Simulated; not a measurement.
InSe:

```
CELL_PARAMETERS angstrom
2.00000 1.15470 8.44000
-2.00000 1.15470 8.44000
0.00000 -2.30940 8.44000
ATOMIC_POSITIONS crystal
In 0.88860 0.88860 0.88860
In 0.00000 0.00000 0.00000
Se 0.17190 0.17190 0.17190
Se 0.38350 0.38350 0.38350
```

```yaml
Program: an electronic-structure code
Task: relaxation of cell and atoms
Functional: revPBE
Potentials_or_basis: built-in PAW
Cutoff: "420 eV (not typed: the program's choice for these potentials)"
k_mesh: 8 × 8 × 8
Occupations: fermi-dirac, width 0.05 eV
Spin: no spin polarisation
```

At the start: volume 29.24 Å³/atom.

Question: How do energy, volume and symmetry change on relaxing?

Answer: It ends after 16 steps and the volume is 39.82 Å³/atom (+36.2 %); space group R3m (No. 160, to 0.05 Å).

Step by step:
```csv
step,energy change (eV),largest force (eV/Å),volume (Å³)
1,0.0000,0.3926,116.95
2,-0.1561,0.3008,134.52
3,-0.1776,0.1793,136.74
4,-0.1950,0.1335,138.60
5,-0.2037,0.0456,143.14
6,-0.2046,0.0056,143.39
7,-0.2046,0.0007,143.88
8,-0.2134,0.0024,143.88
9,-0.2171,0.0123,146.61
10,-0.2199,0.0233,149.73
11,-0.2213,0.0060,152.11
12,-0.2228,0.0136,158.08
13,-0.2228,0.0019,158.61
14,-0.2227,0.0011,159.57
15,-0.2227,0.0002,159.28
16,-0.2250,0.0008,159.28
```

Final structure:
```xyz
4
Lattice="2.0666 1.1932 10.7659 -2.0666 1.1932 10.7659 0.0000 -2.3863 10.7659" Properties=species:S:1:pos:R:3 pbc="T T T"
In    0.0000    0.0000   29.0744
In    0.0000    0.0000   -0.3724
Se    0.0000    0.0000    6.2754
Se    0.0000    0.0000   11.6606
```

Caveat: the volume moved by over 15 %; the plane-wave basis is chosen anew once the cell has moved, so the energies of steps on either side of that aren't comparable; the volume moved by +36 % from the deposited cell, more than functionals usually miss; the PAW data sets come from PBE, with cores solved anew for the run's functional, which leaves a small shift of forces and pressure.

Run time: the revPBE cell relaxation behind this (4 atoms in its input) took 3.6 min (wall time) on 2 threads of Arm Neoverse V1, with a peak memory of 0.59 GiB. Launch command: `dft run input.yaml --threads 2 --pin off --max-ram 5120MiB --backend cpu --events-out ev --progress --plain --runs-dir out`. The host was shared, so the time is rough. The program was a development build.
